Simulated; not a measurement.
Crystal: TaO2.

```
Ta O
1.0
     5.00715    0.00000    0.00000
     0.00000    5.00715    0.00000
     0.00000    0.00000    2.87610
Ta O
2 4
Direct
  0.50000 0.50000 0.00000
  0.00000 0.00000 0.50000
  0.78528 0.78528 0.00000
  0.21472 0.21472 0.00000
  0.28528 0.71472 0.50000
  0.71472 0.28528 0.50000
```

The cell comes from a database or a generator and needn't be the stable form of this composition.

Below is the output of the program for this cell. Logs are shortened: lines on timing, memory, paths and dates and some standing lists are left out, and cuts for length are marked.

```text
Warning: RAYON_NUM_THREADS=2 ignored (pool sized by the plan → 2); use --threads N
Engine: dft, aarch64-unknown-linux-gnu
Pseudopotentials: kind: paw
Pseudopotential: Ta, paw, valence charge 13, recommended cutoff 500 eV (meta_gga), Ta.paw
Pseudopotential: O, paw, valence charge 6, recommended cutoff 500 eV (meta_gga), O.paw
Functional definition: r2SCAN
  parameter k0 = 0.174
  parameter k1 = 0.065
  parameter a1 = 4.9479
  exchange = r2scan_x(k0 = k0, k1 = k1, a1 = a1)
  correlation = r2scan_c
Crystal: 6 atoms, lattice volume = 72.108 Å³
Basis set: ecut = 500 eV, 1815 PW (Γ), exchange–correlation on 160×160×96 points (64 copies of the dense FFT grid, shifted against one another)
Bands: 31, of which v1, the nominal top of the filled ones, is band 25 counted from 1 (24 counted from 0)
Symmetry: 16 space group operations
Space group: P42/mnm (ITA 136), of the structure as read, at distance tolerance 4.2e-5 Å
k-points: 50 of 324
Non-local potential: Ta, projectors of the file, l = 0: 3, l = 1: 2, l = 2: 2, l = 3: 1
Non-local potential: O, projectors of the file, l = 0: 2, l = 1: 2, l = 2: 1
PAW form: soft (Blöchl's): semilocal exchange-correlation on the pseudo side does not see the compensation charge
PAW frozen core: Ta, regenerated for the run's functional (the file was generated under x = pbe(κ = 0.804, μ = 0.2195149727645171), c = pbe(β = 0.06672455060314922))
PAW frozen core: O, regenerated for the run's functional (the file was generated under x = pbe(κ = 0.804, μ = 0.2195149727645171), c = pbe(β = 0.06672455060314922))
PAW one-centre angular grid: Ta, 590 points (default); XC on 160 Gauss nodes
PAW one-centre angular grid: O, 302 points (default); XC on 160 Gauss nodes
Initial density: superposition of atomic densities (neutral atoms: chi_scale 0, normalization atom), corrected by the library's trained network
[... 72 lines left out ...]
  E_vpaw       = -389.635689  (= ΣTr[D̂ρ^β])
  E_aug_tail   = 0.004246  (compensation charges beyond the density's cutoff)
  E_vtau       = 48.987941  (kinetic-family band-sum trace: ∫τ·v_τ [+ j·A + Jᵃ·Aᵃ] dr)
  E_ewald      = -3802.249502
  E_core_change = -1.640324  (= ΣΔE_core)
  E_smearing   = -0.022463  (= −TS)
  E_closure    = -0.000000  (closes the sum)
  Σ components = -22169.399900   (vs F -22169.399900, Δ=0.00e0)
--- Forces (eV/Å), atoms counted from 1 ---
  atom   1  Ta     0.00000000     0.00000000    -0.00000000
  atom   2  Ta    -0.00000000     0.00000000     0.00000000
  atom   3  O     -0.00177634    -0.00177634    -0.00000000
  atom   4  O      0.00177634     0.00177634     0.00000000
  atom   5  O     -0.00177634     0.00177634    -0.00000000
  atom   6  O      0.00177634    -0.00177634     0.00000000
  max |Σ_I F_I| component: 4.34e-18 eV/Å
--- Stress (GPa, compression-positive) ---
       -0.001396       0.000000       0.000000
        0.000000      -0.001396       0.000000
        0.000000       0.000000      -0.016839
  P = ⅓ Tr σ = -0.0065 GPa (-0.065 kbar)
--- Band table (eV; the first three rows and the last of 50) ---
  k-point 0: bands = ["-57.9653", "-57.9593", "-24.0897", "-24.0897", "-23.7912", "-23.7912", "-23.4380", "-23.4060", "-8.8961", "-8.0549", "-6.9974", "-6.9974", "3.8496", "4.2555", "5.0897", "7.1100", "7.1100", "7.6561", "7.6561", "8.8264", "9.3343", "9.3343", "9.5804", "10.1403", "11.9568", "12.3568", "14.3551", "15.5850", "15.5850", "17.0088", "17.9398"]
  k-point 1: bands = ["-57.9587", "-57.9531", "-24.0742", "-24.0742", "-23.7732", "-23.7732", "-23.5546", "-23.5258", "-8.7485", "-7.9526", "-7.0697", "-7.0697", "4.1326", "4.4677", "5.2487", "6.5947", "6.5947", "8.1259", "8.1259", "8.2693", "8.9911", "9.1597", "9.1597", "10.0817", "12.4401", "12.8225", "14.3228", "15.3553", "15.3553", "17.5665", "17.9323"]
  k-point 2: bands = ["-57.9420", "-57.9373", "-24.0360", "-24.0360", "-23.8403", "-23.8192", "-23.7260", "-23.7260", "-8.3681", "-7.7062", "-7.2562", "-7.2562", "4.8465", "4.9753", "5.7141", "6.0961", "6.0961", "7.1672", "7.8372", "8.4393", "8.4393", "8.7038", "8.7038", "9.8288", "13.6147", "14.0308", "14.3216", "15.0947", "15.0947", "17.4308", "18.8220"]
  k-point 49: bands = ["-57.9090", "-57.9090", "-24.3400", "-24.3400", "-23.9695", "-23.9695", "-23.6308", "-23.6308", "-7.6677", "-7.6677", "-7.3874", "-7.3874", "5.5024", "5.5024", "5.5993", "5.5993", "6.4062", "6.4062", "6.8040", "6.8040", "8.6389", "8.6389", "9.4218", "9.4218", "14.5733", "14.5733", "15.0341", "15.0341", "17.5338", "17.5338", "20.1875"]
--- Relaxed structure (4 steps of the walk, 4 accepted, 1 SCFs on fresh bases) ---
  F+E_penalty+E_count = -22169.39990016 eV   max|allowed force component| = 1.776e-3 eV/Å   (the final SCF, on the basis selected at the relaxed cell)
  cell:  # Å, volume = 70.3150 Å³
    - [4.950202251211426, -6.516209780048092e-35, 0.0]
    - [-6.516209780048092e-35, 4.950202251211426, 0.0]
    - [0.0, 0.0, 2.8694746872056673]
  atoms:
    - { symbol: Ta, position: [0.5, 0.5, 0.0] }
    - { symbol: Ta, position: [9.743893579665474e-20, 3.608849473950149e-21, 0.5000000000000001] }
    - { symbol: O, position: [0.7866403297058422, 0.7866403297058422, 0.0] }
    - { symbol: O, position: [0.21335967029415775, 0.21335967029415775, 0.0] }
    - { symbol: O, position: [0.28664032970584225, 0.7133596702941579, 0.5000000000000001] }
    - { symbol: O, position: [0.7133596702941579, 0.28664032970584225, 0.5000000000000001] }
```

**Question.** Write the input and the command behind it.

**Answer.** Relaxation of cell and atoms with r2SCAN, no spin polarisation. The files as run (others can give the same):

input.yaml
```yaml
crystal:
  lattice:
    - [5.007146, 0.0, 0.0]
    - [0.0, 5.007146, 0.0]
    - [0.0, 0.0, 2.876101]
  atoms:
    - { symbol: Ta, position: [0.5, 0.5, 0.0] }
    - { symbol: Ta, position: [0.0, 0.0, 0.5] }
    - { symbol: O, position: [0.785276, 0.785276, 0.0] }
    - { symbol: O, position: [0.214724, 0.214724, 0.0] }
    - { symbol: O, position: [0.285276, 0.714724, 0.5] }
    - { symbol: O, position: [0.714724, 0.285276, 0.5] }
hamiltonian:
  xc: r2scan
  pseudopotentials: { kind: paw }
kpoints:
  mp_grid: { grid: [6, 6, 9] }
scf:
  occupations: { method: fermi_dirac, width: 0.05 }
output:
  forces: true
  stress: true
  eigenvalues: true
relax:
  f_tol: 0.01
  max_steps: 40
  cell: { stress_tol: 0.05 }
```

Potentials or basis: built-in PAW.
Launch:
```console
$ dft run input.yaml --threads 2 --pin off --max-ram 5632MiB --backend cpu --events-out ev --progress --plain --runs-dir out
```

Caveat: the plane-wave basis is chosen anew once the cell has moved, so the energies of steps on either side of that aren't comparable; the PAW data sets come from PBE, with cores solved anew for the run's functional, which leaves a small shift of forces and pressure.

A run of the r2SCAN cell relaxation behind this (6 atoms in its input) took 73 s of wall time on 2 threads of Arm Neoverse N1, with a peak memory of 0.59 GiB. The host was shared, and the program was a development build.
